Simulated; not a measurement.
**Mn2P: reading a single point**

```yaml
crystal:
  lattice:
    - [6.11687, 0.00000, 0.00000]
    - [-3.05843, 5.29737, 0.00000]
    - [0.00000, 0.00000, 3.47682]
  atoms:
    - { symbol: Mn, position: [0.74000, 0.00000, 0.00000] }
    - { symbol: Mn, position: [0.00000, 0.74000, 0.00000] }
    - { symbol: Mn, position: [0.26000, 0.26000, 0.00000] }
    - { symbol: P, position: [0.33330, 0.66670, 0.12500] }
    - { symbol: P, position: [0.66670, 0.33330, 0.87500] }
    - { symbol: Mn, position: [0.40000, 0.00000, 0.50000] }
    - { symbol: Mn, position: [0.00000, 0.40000, 0.50000] }
    - { symbol: Mn, position: [0.60000, 0.60000, 0.50000] }
    - { symbol: P, position: [0.00000, 0.00000, 0.50000] }
```

Method: r2SCAN, no spin polarisation; PAW, plane waves to 500 eV, 7×7×10 Γ-centred mesh, cold occupations (width 0.1611 eV), atoms fixed.

Question: Where is the largest force?

Answer: The largest is on P5 (and as large on other atoms): 2.39 eV/Å, components (0.00, 0.00, 2.39). It makes 125° with the line to a nearest neighbour, Mn7 at 2.28 Å.

Question: What does the stress say?

Answer: The pressure is -24.3 GPa (compression positive), so with the atoms held at these fractions the cell would first shrink; the forces are large, so a full relaxation may end otherwise. The principal stresses -29.6, -29.6, -13.6 GPa differ, so its shape would change too.

Question: What is the formation energy?

Answer: 0.16 eV an atom against the elements' usual phases (free molecules for gases, crystals otherwise, with no correction for O₂ or N₂), so at this geometry it isn't bound against them. Relaxing would lower it.

Question: What happens at the Fermi level?

Answer: It is a metal, with about 18 states/eV a cell as the mean within 0.25 eV of the Fermi level, mostly Mn d (94 %).

Origin: a database entry at a rescaled volume. Caveats: no spin polarisation, so a magnetic state may lie lower; forces this large suggest misplaced atoms in the database entry; atoms or cell far from equilibrium; wide smearing.

The run behind this (9 atoms in its input) took 1.9 min (wall time) on one thread (processor not recorded). The program was a development build.
